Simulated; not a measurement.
**RbAu: do energies and stresses tell the same story?**

Theory: DFT r2SCAN, scalar-relativistic, plane waves, PAW.

Cutoff 500 eV; k points 10×10×10 on the computed 2-atom cell (Γ-centred); Gaussian smearing, width 0.02 eV; no spin polarisation.

Relaxed cell: Pm-3m, a = 4.098 Å, b = 4.098 Å, c = 4.098 Å, α = 90.00°, β = 90.00°, γ = 90.00°, 2 atoms in the primitive cell.

Energies at zero smearing and pressures from the stress tensor, at volumes with shape and atoms relaxed:
```tsv
V (Å³/atom)	E − E(first) (meV/atom)	P (GPa)
30.281	0.00	2.794
31.313	-15.00	1.892
32.345	-24.70	1.141
33.378	-29.97	0.515
34.410	-31.55	-0.009
35.442	-30.04	-0.447
36.475	-25.94	-0.813
37.851	-17.19	-1.209
```

Q: Check P = −dE/dV between neighbouring volumes, and get the bulk modulus from the pressures alone.

A: With 1 eV/Å³ = 160.2 GPa:
```
middle V (Å³/atom)  −ΔE/ΔV (GPa) mean P (GPa)
            30.797         2.329         2.343
            31.829         1.505         1.517
            32.862         0.818         0.828
            33.894         0.245         0.253
            34.926        -0.235        -0.228
            35.959        -0.636        -0.630
            37.163        -1.019        -1.011
```

The two differ by 0.014 GPa at most. The mean of two end pressures misses the average over a step by about ΔV² P″/12, up to 0.013 GPa here; with that taken off 0.001 GPa remains. Around V = 34.410 Å³/atom, the two neighbours give B = −V ΔP/ΔV = 34.410 × 0.961 / 2.065 = 16.0 GPa, against B0 = 16.0 GPa from the Birch–Murnaghan fit of the energies.

Spin–orbit coupling is left out, which can shift energies with elements as heavy as these.

Wall-clock times with 2 atoms in the input, where recorded: r2SCAN single point (8 runs), 6.9 to 26 s each on one thread of Arm Neoverse V2; r2SCAN cell relaxation, 19 s on one thread of Arm Neoverse V1. Launch command: `dft run input.yaml --threads 1 --pin off --max-ram 2560MiB --backend cpu --events-out ev --progress --plain --runs-dir out`. The times give a sense of scale, and aren't a controlled comparison. The hosts were shared, and the program was a development build.
